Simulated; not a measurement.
# InSb: frozen-core PAW against all-electron methods

```
In Sb
1.0
     0.00000    3.23910    3.23910
     3.23910    0.00000    3.23910
     3.23910    3.23910    0.00000
In Sb
1 1
Direct
  0.00000 0.00000 0.00000
  0.75000 0.75000 0.75000
```

Atom numbers follow the list: In1, Sb2.

The cell is COD entry 9008853, as deposited and not checked against the literature; nothing was relaxed.

No spin–orbit coupling, which matters for the heavy atoms here.

Levels of theory: DFT, PBE, PAW with the program's default frozen-core files, scalar-relativistic; DFT, PBE, all-electron PAW with datasets made for the crystal, scalar-relativistic; DFT, PBE, all-electron LAPW, scalar-relativistic.

For PAW: a Γ-centred 10×10×10 k mesh, Fermi–Dirac smearing of 0.03 eV, cutoff 420 eV, no spin polarisation. The crystal-made all-electron datasets (AE datasets) take a cutoff of 240 eV at this cell. LAPW targets a basis error of 0.25 meV/atom. The runs share mesh, smearing and spin set-up. Plane-wave (PAW) pressures include the program's estimate of the Pulay term.

Stress and pressure are positive in compression.

Levels count from the Fermi level.

```csv
quantity,PAW,AE datasets,LAPW
pressure (GPa),3.15,3.15,3.15
highest filled level at K (eV),-1.939,-1.939,-1.939
lowest empty level at K (eV),1.601,1.601,1.601
highest filled level at W (eV),-2.750,-2.750,-2.750
lowest empty level at W (eV),3.486,3.486,3.486
highest filled level at X (eV),-2.284,-2.283,-2.283
lowest empty level at X (eV),1.315,1.315,1.314
```

Run times: 3 timed runs behind this (inputs of 2 atoms) needed 14 to 39 s of wall time each, on one thread of Intel Xeon Platinum 8488C (Sapphire Rapids). Launch command: `dft run input.yaml --threads 1 --pin off --max-ram 2048MiB --backend cpu --events-out ev --progress --plain --runs-dir out`. The hosts were shared, so the times are rough. The program was a development build.
